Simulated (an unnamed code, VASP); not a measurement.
**One calculation of BaO2, two programs**

The input INCAR:

```
PREC = Accurate
ENCUT = 520
EDIFF = 1E-6
ISMEAR = 0
SIGMA = 0.1
LREAL = False
LASPH = True
NELM = 100
ALGO = Normal
ISIF = 2
LWAVE = False
LCHARG = False
GGA = PS
NBANDS = 18
```

Contents of KPOINTS:

```
regular mesh
0
Gamma
  6 6 6
```

File POSCAR:

```
BaO2
1.0
   -1.9008000000      1.9008000000      3.3893000000
    1.9008000000     -1.9008000000      3.3893000000
    1.9008000000      1.9008000000     -3.3893000000
Ba O
1 2
Direct
    0.0000000000      0.0000000000      0.0000000000
    0.3907000000      0.3907000000      0.0000000000
    0.6093000000      0.6093000000      0.0000000000
```

Input for the unnamed code:

```yaml
crystal:
  lattice:
    - [-1.9008, 1.9008, 3.3893]
    - [1.9008, -1.9008, 3.3893]
    - [1.9008, 1.9008, -3.3893]
  atoms:
    - { symbol: Ba, position: [0.0, 0.0, 0.0] }
    - { symbol: O, position: [0.3907, 0.3907, 0.0] }
    - { symbol: O, position: [0.6093, 0.6093, 0.0] }
basis:
  ecutwfc: 420
kpoints:
  mp_grid: { grid: [6, 6, 6] }
hamiltonian:
  xc: pbesol
scf:
  occupations: { method: gaussian, width: 0.1 }
output:
  forces: true
  stress: true
  eigenvalues: true
```

Alike in both runs: task single point; functional PBEsol; k mesh 6 × 6 × 6; occupations gaussian, width 0.1 eV; no spin polarisation.

|  | VASP | unnamed code |
| --- | --- | --- |
| version | VASP 6.6.1 | unnamed code |
| potentials or method | VASP PAW PBE potentials, release 64 (Ba_sv, O) | scalar-relativistic, plane waves, PAW |
| plane-wave cutoff (eV) | 520 | 420 |
| valence electrons in the cell | 22 | 22 |

|  | VASP | unnamed code | unnamed code less VASP |
| --- | --- | --- | --- |
| gap on the k mesh at the Fermi level (eV) | 1.99 | 2.10 | +0.110 |
| least direct gap on the mesh (eV) | 1.99 | 2.10 | +0.110 |
| pressure (GPa) | 0.5 | -1.8 | -2.30 |
| largest component of the traceless stress (GPa) | 0.33 | 0.36 | +0.031 |
| rms of the force components (eV/Å) | 0.016 | 0.125 | +0.1094 |

Atom by atom the forces differ by 0.109 eV/Å (rms over components). With one functional, cell and mesh, what is left measures potentials, basis and numerics.

Caveats: the PAW data sets were made with another functional, which shifts forces and pressure a little (VASP); spin-orbit coupling is left out, which moves the levels of the heavy elements. A k mesh can miss the band edges.

How long it took:

|  | unnamed code | VASP |
| --- | --- | --- |
| wall time | 1.2 s | not given |
| run on | 4 threads | 1 core |
| processor | Intel Xeon Platinum 8259CL (Skylake/Cascade Lake) | AMD EPYC 7R13 (Zen 3) |
| launch command | `dft run input.yaml --threads 4 --pin off --max-ram 5120MiB --backend cpu --events-out ev --progress --plain --runs-dir out` | `mpirun -np 1 vasp_std > vasp.out` |

Each run was timed once on a host shared with other jobs, which can slow it. A run may also have computed things that aren't shown. The unnamed code was a development build.
